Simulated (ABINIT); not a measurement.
# TiAu (Pmma) in ABINIT: band structure with LDA

Aim: the band structure of TiAu with LDA.

All numbers are computed with ABINIT 10.8.3 (patched build); they aren't measurements. Logs are shortened: lines on timing, memory, paths and dates and some standing lists are left out, and cuts for length are marked. The log counts tension as positive stress, the text compression.

### 1 Starting point

The structure is orthorhombic, space group Pmma (No. 51). The conventional cell has a = 4.615 Å, b = 2.955 Å, c = 4.948 Å, α = 90.00°, β = 90.00°, γ = 90.00°. Au (site symmetry mm2) is surrounded by 8 Ti at 2.83 to 2.90 Å and 4 Au at 2.89 to 2.96 Å. Ti (site symmetry mm2) is surrounded by 8 Au at 2.83 to 2.90 Å and 4 Ti at 2.91 to 2.96 Å.

The cell is a database's computed one.

### 2 Band structure, LDA

The input, run.abi:

```
# Datasets: ground state, then fixed potential
ndtset 2

# Pseudopotentials
pp_dirpath "./"
pseudos "Au.hgh, Ti.hgh"

# Structure
acell 3*1.0 Angstrom
rprim
     4.6150713700     0.0000000000     0.0000000000
     0.0000000000     2.9551944000     0.0000000000
     0.0000000000     0.0000000000     4.9475130000
ntypat 2
znucl 79 22
natom 4
typat 1 1 2 2
xred
     0.7500000000     0.5000000000     0.6758895200
     0.2500000000     0.5000000000     0.3241104800
     0.7500000000     0.0000000000     0.1798094900
     0.2500000000     0.0000000000     0.8201905100
chkprim 0
chksymtnons 0
tolsym 1.0e-6

# Plane-wave basis
ecut 22.0

# Exchange and correlation
ixc 7

# Bands and occupations
occopt 3
tsmear 0.00183747

# SCF cycle
nstep 100

# Output
iomode 3
prtwf 0
prteig 0
prtebands 0
enunit 1
prtden1 1

# Dataset 1
kptopt1 1
ngkpt1 6 9 6
nshiftk1 1
shiftk1 0.0 0.0 0.0
nband1 9
tolvrs1 1.0e-10

# Dataset 2: bands along G-X-S-Y-G-Z-U-R-T-Z
iscf2 -2
getden2 1
nband2 15
nbdbuf2 4
tolwfr2 1.0e-11
kptopt2 -9
ndivsm2 8
prteig2 1
kptbounds2
     0.0000000000     0.0000000000     0.0000000000
     0.0000000000    -0.5000000000     0.0000000000
    -0.5000000000    -0.5000000000     0.0000000000
    -0.5000000000     0.0000000000     0.0000000000
     0.0000000000     0.0000000000     0.0000000000
     0.0000000000     0.0000000000    -0.5000000000
     0.0000000000    -0.5000000000    -0.5000000000
    -0.5000000000    -0.5000000000    -0.5000000000
    -0.5000000000     0.0000000000    -0.5000000000
     0.0000000000     0.0000000000    -0.5000000000
```

Potentials or basis: HGH LDA.

On the command line:

```bash
> abinit run.abi > log 2>&1
```

run.abo:

```text
.Version 10.8.3 of ABINIT
 DATASET    1 : space group Pm m a (# 51); Bravais oP (primitive ortho.)
================================================================================
 Values of the parameters that define the memory need for DATASET  1.
     intxc =       0    ionmov =       0      iscf =       7    lmnmax =       6
     lnmax =       6     mgfft =      40  mpssoang =       3    mqgrid =    3001
     natom =       4  nloc_mem =       1    nspden =       1   nspinor =       1
    nsppol =       1      nsym =       8    n1xccc =       0    ntypat =       2
    occopt =       3   xclevel =       1
       mpw =        2266          nfft =       38400          nkpt =          80
================================================================================
================================================================================

 DATASET    2 : space group Pm m a (# 51); Bravais oP (primitive ortho.)
================================================================================
 Values of the parameters that define the memory need for DATASET  2.
     intxc =       0    ionmov =       0      iscf =      -2    lmnmax =       6
     lnmax =       6     mgfft =      40  mpssoang =       3    mqgrid =    3001
     natom =       4  nloc_mem =       1    nspden =       1   nspinor =       1
    nsppol =       1      nsym =       8    n1xccc =       0    ntypat =       2
    occopt =       3   xclevel =       1
       mpw =        2268          nfft =       38400          nkpt =          97
================================================================================
================================================================================

--------------------------------------------------------------------------------
------------- Echo of variables that govern the present computation ------------
--------------------------------------------------------------------------------
 -outvars: echo values of preprocessed input variables --------
            acell      1.8897261259E+00  1.8897261259E+00  1.8897261259E+00 Bohr
              amu      1.96966540E+02  4.78800000E+01
          chkprim           0
      chksymtnons           0
             ecut      2.20000000E+01 Hartree
           enunit           1
           getden1          0
           getden2          1
             iscf1          7
             iscf2         -2
                       outvar_i_n : Printing only first  50 k-points.
              ixc           7
           jdtset        1    2
                       outvar_i_n : Printing only first  50 k-points.
           kptopt1          1
           kptopt2         -9
         kptrlatt        6    0    0      0    9    0      0    0    6
          kptrlen1     5.02605726E+01
          kptrlen2     3.00000000E+01
            natom           4
            nband1          9
            nband2         15
           nbdbuf1          0
           nbdbuf2          4
           ndtset           2
           ndivsm1          0
           ndivsm2          8
            ngfft          40      24      40
             nkpt1         80
             nkpt2         97
            nstep         100
             nsym           8
           ntypat           2
                       prtocc : prtvol=0, do not print more k-points.
           occopt           3
        prtebands           0
           prteig1          0
           prteig2          1
            prtwf           0
            rprim      4.6150713700E+00  0.0000000000E+00  0.0000000000E+00
                       0.0000000000E+00  2.9551944000E+00  0.0000000000E+00
                       0.0000000000E+00  0.0000000000E+00  4.9475130000E+00
           shiftk1     0.00000000E+00  0.00000000E+00  0.00000000E+00
           shiftk2     5.00000000E-01  5.00000000E-01  5.00000000E-01
          spgroup          51
           tolsym      1.00000000E-06
           tolvrs1     1.00000000E-10
           tolvrs2     0.00000000E+00
           tolwfr1     0.00000000E+00
           tolwfr2     1.00000000E-11
           tsmear      1.83747000E-03 Hartree
            typat      1  1  2  2
                       outvars : Printing only first  50 k-points.
           xangst      3.4613035275E+00  1.4775972000E+00  3.3439721868E+00
[... 246 lines left out ...]

================================================================================
 Non-SCF case, kpt    1 (  0.00000  0.00000  0.00000), residuals and eigenvalues=
  9.43E-13  1.16E-12  3.15E-12  8.40E-12  8.71E-12  8.35E-12  5.32E-12  4.41E-12
  5.02E-12  6.00E-12  5.49E-12  7.26E-12  7.53E-12  3.96E-12  1.76E-07
 -1.5242E-01  2.7891E-02  1.0934E-01  1.4429E-01  1.4740E-01  1.4753E-01
  1.6393E-01  2.2944E-01  2.3351E-01  2.3995E-01  2.4796E-01  2.5651E-01
  2.5692E-01  3.0470E-01  3.7918E-01
 Non-SCF case, kpt    2 (  0.00000 -0.03846  0.00000), residuals and eigenvalues=
  3.31E-12  1.92E-12  1.31E-12  2.38E-12  3.36E-12  9.85E-12  4.77E-12  6.89E-12
  3.82E-12  9.39E-12  4.46E-12  1.62E-11  5.45E-12  3.73E-12  2.83E-08
 -1.5168E-01  2.8524E-02  1.0949E-01  1.4562E-01  1.4691E-01  1.4796E-01
  1.6308E-01  2.3184E-01  2.3277E-01  2.3949E-01  2.4616E-01  2.5531E-01
  2.5848E-01  3.0628E-01  3.7935E-01
 Non-SCF case, kpt    3 (  0.00000 -0.07692  0.00000), residuals and eigenvalues=
  5.77E-12  3.35E-12  8.45E-12  4.90E-12  2.60E-12  9.15E-12  5.66E-12  4.37E-12
[... 554 lines left out ...]
  1.6650E-01  2.2007E-01  2.2891E-01  2.3524E-01  2.4474E-01  2.5376E-01
  2.8443E-01  3.2726E-01  4.1318E-01
 Non-SCF case, kpt   96 ( -0.05556  0.00000 -0.50000), residuals and eigenvalues=
  2.48E-12  1.74E-12  5.09E-12  9.52E-12  9.23E-12  2.88E-12  6.38E-12  7.54E-12
  7.49E-12  5.10E-12  5.66E-12  2.76E-11  4.79E-12  3.46E-10  7.30E-06
 -1.0553E-01 -8.1228E-02  1.1273E-01  1.2695E-01  1.4647E-01  1.6129E-01
  1.6691E-01  2.1964E-01  2.3044E-01  2.3630E-01  2.4293E-01  2.5370E-01
  2.9393E-01  3.4016E-01  3.9091E-01
 Non-SCF case, kpt   97 (  0.00000  0.00000 -0.50000), residuals and eigenvalues=
  9.61E-12  9.80E-12  7.41E-12  5.15E-12  5.53E-12  1.78E-12  2.93E-12  7.14E-12
  5.98E-12  9.40E-12  7.23E-12  1.79E-11  4.73E-12  5.44E-11  1.21E-05
 -1.0626E-01 -8.2394E-02  1.1383E-01  1.3822E-01  1.4045E-01  1.6098E-01
  1.6764E-01  2.1964E-01  2.3110E-01  2.3713E-01  2.4251E-01  2.5304E-01
  2.9791E-01  3.4863E-01  3.7987E-01

--- !ResultsGS
iteration_state: {dtset: 2, }
comment   : Summary of ground state results
lattice_vectors:
- [  8.7212209,   0.0000000,   0.0000000, ]
- [  0.0000000,   5.5845081,   0.0000000, ]
- [  0.0000000,   0.0000000,   9.3494446, ]
lattice_lengths: [   8.72122,    5.58451,    9.34944, ]
lattice_angles: [ 90.000,  90.000,  90.000, ] # degrees, (23, 13, 12)
lattice_volume:   4.5535281E+02
convergence: {deltae:  0.000E+00, res2:  0.000E+00, residm:  9.978E-12, diffor:  0.000E+00, }
etotal    :  -8.41086664E+00
entropy   :   0.00000000E+00
fermie    :   1.59713175E-01
cartesian_stress_tensor: null
pressure_GPa: null
xred      :
- [  7.5000E-01,   5.0000E-01,   6.7589E-01, Au]
- [  2.5000E-01,   5.0000E-01,   3.2411E-01, Au]
- [  7.5000E-01,   0.0000E+00,   1.7981E-01, Ti]
- [  2.5000E-01,   0.0000E+00,   8.2019E-01, Ti]
cartesian_forces: null
force_length_stats: {min: null, max: null, mean: null, }
...

 Integrated electronic density in atomic spheres:
 ------------------------------------------------
 Atom  Sphere_radius  Integrated_density
    1        2.00000          0.36166628
    2        2.00000          0.36166628
    3        2.00000          1.49469056
    4        2.00000          1.49469056
================================================================================

 ----iterations are completed or convergence reached----

 Mean square residual over all n,k,spin=   55.258E-13; max=  99.783E-13
 reduced coordinates (array xred) for    4 atoms
       0.750000000000      0.500000000000      0.675889520000
       0.250000000000      0.500000000000      0.324110480000
       0.750000000000      0.000000000000      0.179809490000
       0.250000000000      0.000000000000      0.820190510000

 cartesian coordinates (angstrom) at end:
    1      3.46130352750000     1.47759720000000     3.34397218676376
    2      1.15376784250000     1.47759720000000     1.60354081323624
    3      3.46130352750000     0.00000000000000     0.88960978929837
    4      1.15376784250000     0.00000000000000     4.05790321070163
 length scales=  1.889726125908  1.889726125908  1.889726125908 bohr
              =  1.000000000000  1.000000000000  1.000000000000 angstroms
 Eigenvalues (   eV  ) for nkpt=  97  k points:
 kpt#   1, nband= 15, wtk=  1.00000, kpt=  0.0000  0.0000  0.0000 (reduced coord)
  -4.14761    0.75895    2.97540    3.92629    4.01095    4.01454    4.46085    6.24325
   6.35411    6.52950    6.74728    6.97986    6.99106    8.29129   10.31804
 kpt#   2, nband= 15, wtk=  1.00000, kpt=  0.0000 -0.0385  0.0000 (reduced coord)
  -4.12742    0.77617    2.97938    3.96259    3.99771    4.02615    4.43777    6.30878
   6.33404    6.51673    6.69844    6.94730    7.03358    8.33420   10.32255
 kpt#   3, nband= 15, wtk=  1.00000, kpt=  0.0000 -0.0769  0.0000 (reduced coord)
  -4.06571    0.82921    2.99226    3.95585    4.06271    4.07105    4.40119    6.27353
   6.46420    6.47675    6.57258    6.92682    7.16884    8.44980   10.33665
 kpt#   4, nband= 15, wtk=  1.00000, kpt=  0.0000 -0.1154  0.0000 (reduced coord)
  -3.95930    0.91974    3.00664    3.86439    4.10574    4.24657    4.39239    6.23295
   6.37383    6.39437    6.75267    6.90440    7.35369    8.60572   10.36047
 kpt#   5, nband= 15, wtk=  1.00000, kpt=  0.0000 -0.1538  0.0000 (reduced coord)
  -3.80322    1.04413    3.01584    3.72762    4.15961    4.42422    4.46328    6.18359
   6.19561    6.24837    6.89939    7.09018    7.56878    8.76718   10.37369
 kpt#   6, nband= 15, wtk=  1.00000, kpt=  0.0000 -0.1923  0.0000 (reduced coord)
  -3.59115    1.21494    3.02141    3.57481    4.19187    4.48675    4.74610    5.98490
[... 260 lines left out ...]
  -2.56524   -1.73964    1.80395    2.48241    4.22148    4.46508    4.51300    5.90752
   6.12792    6.30399    6.76119    6.94703    7.21173    8.27881   12.68378
 kpt#  94, nband= 15, wtk=  1.00000, kpt= -0.1667  0.0000 -0.5000 (reduced coord)
  -2.71080   -1.95789    2.42498    2.77448    4.16815    4.42694    4.51222    5.96792
   6.17594    6.35383    6.71008    6.92316    7.44924    8.57352   11.94590
 kpt#  95, nband= 15, wtk=  1.00000, kpt= -0.1111  0.0000 -0.5000 (reduced coord)
  -2.81206   -2.11530    2.96701    2.99150    4.10187    4.40456    4.53076    5.98849
   6.22894    6.40116    6.65959    6.90516    7.73968    8.90532   11.24310
 kpt#  96, nband= 15, wtk=  1.00000, kpt= -0.0556  0.0000 -0.5000 (reduced coord)
  -2.87168   -2.21034    3.06761    3.45445    3.98562    4.38882    4.54194    5.97663
   6.27063    6.43009    6.61046    6.90347    7.99823    9.25619   10.63722
 kpt#  97, nband= 15, wtk=  1.00000, kpt=  0.0000  0.0000 -0.5000 (reduced coord)
  -2.89137   -2.24206    3.09741    3.76126    3.82197    4.38047    4.56183    5.97665
   6.28862    6.45276    6.59890    6.88566    8.10643    9.48673   10.33673

== END DATASET(S) ==============================================================
================================================================================

 -outvars: echo values of variables after computation  --------
            acell      1.8897261259E+00  1.8897261259E+00  1.8897261259E+00 Bohr
           etotal1    -8.4108666386E+00
            fcart1    -0.0000000000E+00 -0.0000000000E+00  2.1593847714E-03
                      -0.0000000000E+00 -0.0000000000E+00 -2.1593847714E-03
                      -0.0000000000E+00 -0.0000000000E+00  3.2281675117E-02
                      -0.0000000000E+00 -0.0000000000E+00 -3.2281675117E-02
            rprim      4.6150713700E+00  0.0000000000E+00  0.0000000000E+00
                       0.0000000000E+00  2.9551944000E+00  0.0000000000E+00
                       0.0000000000E+00  0.0000000000E+00  4.9475130000E+00
           strten1     2.1834493807E-03  2.0884942566E-03  2.3732145897E-03
                       0.0000000000E+00  0.0000000000E+00  0.0000000000E+00
           xangst      3.4613035275E+00  1.4775972000E+00  3.3439721868E+00
                       1.1537678425E+00  1.4775972000E+00  1.6035408132E+00
                       3.4613035275E+00  0.0000000000E+00  8.8960978930E-01
                       1.1537678425E+00  0.0000000000E+00  4.0579032107E+00
             xred      7.5000000000E-01  5.0000000000E-01  6.7588952000E-01
                       2.5000000000E-01  5.0000000000E-01  3.2411048000E-01
                       7.5000000000E-01  0.0000000000E+00  1.7980949000E-01
                       2.5000000000E-01  0.0000000000E+00  8.2019051000E-01
 Calculation completed.
```

Run time: 2.6 min. Hardware: 1 thread of Arm Neoverse V1, shared host; peak memory 0.11 GiB.

What came out:

```yaml
Free_energy: -228.8713 eV
Largest_force: 1.660 eV/Å
Band_gap_on_the_k_mesh: none (metal or under the smearing width)
Valence_electrons_inside_the_program's_atomic_spheres: Au 0.36; Ti 1.49
```

Forces in eV/Å, atoms in the order of the input:
```
Au   0.000  0.000  0.111
Au   0.000  0.000 -0.111
Ti   0.000  0.000  1.660
Ti   0.000  0.000 -1.660
```

Levels at the corners of the path, in eV from the Fermi level:
```
point  band 2  band 3  band 4  band 5  band 6  band 7  band 8  band 9
    Γ   -3.59   -1.37   -0.42   -0.34   -0.33    0.11    1.90    2.01
    X   -3.28   -1.50   -1.44   -1.13    0.09    0.63    0.97    2.03
    S   -2.75   -1.49   -1.49   -0.75   -0.75    0.73    0.73    2.23
    Y   -6.71   -0.85   -0.85   -0.21   -0.21    0.68    0.68    1.85
    Γ   -3.59   -1.37   -0.42   -0.34   -0.33    0.11    1.90    2.01
    Z   -6.59   -1.25   -0.58   -0.52    0.03    0.22    1.63    1.94
    U   -2.20   -2.15   -1.46   -0.84    0.21    0.85    0.97    1.46
    R   -2.77   -0.04   -0.04    0.00    0.00    0.67    0.67    1.52
    T   -5.40   -4.20   -4.20    0.05    0.05    0.80    0.80    1.72
    Z   -6.59   -1.25   -0.58   -0.52    0.03    0.22    1.63    1.94
```

Caveat: the cutoff is too short for stress, so the log's stress isn't used; spin-orbit coupling is left out, which moves the levels of the heavy elements; HGH potentials are hard and often keep d shells in the core, so these values are rough; forces of over 1 eV/Å show positions far from the minimum, so gaps and moduli don't describe the material at rest.
